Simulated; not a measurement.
**LiF (Fm-3m): zero-pressure volume and bulk modulus with PBE + D4**

One table from this session's results is given with a row withheld; the runs are named, their logs left out.

Method: DFT PBE + D4, scalar-relativistic, plane waves, PAW.

### The starting structure

Symmetry: Fm-3m, No. 225, cubic system. Conventional cell: a = 4.028 Å, b = 4.028 Å, c = 4.028 Å, α = 90.00°, β = 90.00°, γ = 90.00°. Around Li (site symmetry m-3m) lie 6 F at 2.01 Å. Around F (site symmetry m-3m) lie 6 Li at 2.01 Å.

Structure file:

```cif
data_structure
_symmetry_space_group_name_H-M 'P 1'
_symmetry_Int_Tables_number 1
_cell_length_a 2.8482
_cell_length_b 2.8482
_cell_length_c 2.8482
_cell_angle_alpha 60.000
_cell_angle_beta 60.000
_cell_angle_gamma 60.000
_cell_volume 16.34
loop_
_atom_site_label
_atom_site_type_symbol
_atom_site_fract_x
_atom_site_fract_y
_atom_site_fract_z
_atom_site_occupancy
Li1 Li 0.00000 0.00000 0.00000 1
F1 F 0.50000 0.50000 0.50000 1
```

At PBE, an earlier run found 2.12 GPa for this cell of 8.169 Å³/atom (10×10×10 mesh), gap on the mesh 9.09 eV.

Set-up of the first run:

Contents of input.yaml:

```yaml
crystal:
  lattice:
    - [0.0, 2.0140017468, 2.0140017468]
    - [2.0140017468, 0.0, 2.0140017468]
    - [2.0140017468, 2.0140017468, 0.0]
  atoms:
    - { symbol: Li, position: [0.0, 0.0, 0.0] }
    - { symbol: F, position: [0.5, 0.5, 0.5] }
basis:
  ecutwfc: 420
  ecutrho_ratio: 4
kpoints:
  mp_grid: { grid: [10, 10, 10] }
hamiltonian:
  xc: pbe
  dispersion: d4
scf:
  occupations: { method: gaussian, width: 0.05 }
output:
  forces: true
  stress: true
  eigenvalues: true
```

Command:

```sh
dft run input.yaml --threads 4 --pin off --max-ram 8192MiB --backend cpu --events-out ev --progress --plain --runs-dir out
```

Among the steps run: At the given cell; Stepping to 8.217 Å³/atom; Stepping to 8.271 Å³/atom; Volume × 0.98 of the new zero; Volume × 1.02 of the new zero; Volume × 0.96 of the new zero; Volume × 1.04 of the new zero.

One table of the session follows, with a row left open; its other results are not shown here.

It belongs to the step «Energy and pressure against volume». 

```
volume (Å³/atom)  energy (meV/atom)  pressure (GPa)
           7.940               3.07            3.10
           8.105                  ?               ?
           8.271               0.00           -0.01
           8.436               0.66           -1.33
           8.601               2.69           -2.53
```

Estimate the missing values for volume (Å³/atom) = 8.105.

Worked estimate for «energy (meV/atom)». A straight line through the neighbours (7.940, 3.07) and (8.271, 0.00) gives 3.07 + (0.00 − 3.07) × (8.105 − 7.940) / (8.271 − 7.940) = 1.54; a parabola fitted to 3 rows on both sides gives 0.81.

**Answer.** energy (meV/atom): 0.71; pressure (GPa): 1.46. In «energy (meV/atom)» the line misses by +0.83 and the parabola by +0.10.

Cost: 8 of the runs behind this (inputs of 2 atoms) took 0.47 to 0.85 s of wall time each (median 0.48 s), on 4 threads of Arm Neoverse V1. Among them: PBE single point, 0.85 s. The hosts were shared, so the times are rough. The program was a development build.
